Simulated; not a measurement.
LiZn: zone-centre modes

The calculation used DFT PBEsol, scalar-relativistic, plane waves, PAW. Plane waves to 420 eV; Γ-centred k mesh 12×12×12; Fermi-Dirac smearing of 0.15 eV. No spin polarisation. Phonons by linear response, acoustic sum rule imposed.

The cell, relaxed at this level:
```xyz
4
Lattice="0.0000 3.0295 3.0295 3.0295 0.0000 3.0295 3.0295 3.0295 0.0000" Properties=species:S:1:pos:R:3 pbc="T T T"
Li    3.0295    3.0295    3.0295
Li    4.5443    4.5443    4.5443
Zn    0.0000    0.0000    0.0000
Zn    1.5148    1.5148    1.5148
```

In a metal, frequencies and elastic constants depend on the k mesh and the smearing, soft modes and shear constants most.

Optical modes at Γ; i marks an imaginary frequency:
```json
{"frequency (cm⁻¹)": "147", "degeneracy": "3"}
{"frequency (cm⁻¹)": "283", "degeneracy": "3"}
{"frequency (cm⁻¹)": "415", "degeneracy": "3"}
```

All 9 optical modes at Γ are real: no displacement of atoms at fixed cell lowers the energy to second order. Strains and modes at other wave vectors aren't tested by this run.

A run of the PBEsol phonon calculation behind this took 63 s (wall time) on one thread of Arm Neoverse V1, with a peak memory of 0.87 GiB. Launch command: `dft run input.yaml --threads 1 --pin off --max-ram 3072MiB --backend cpu --events-out ev --progress --plain --runs-dir out`. The host was shared, and the program was a development build.
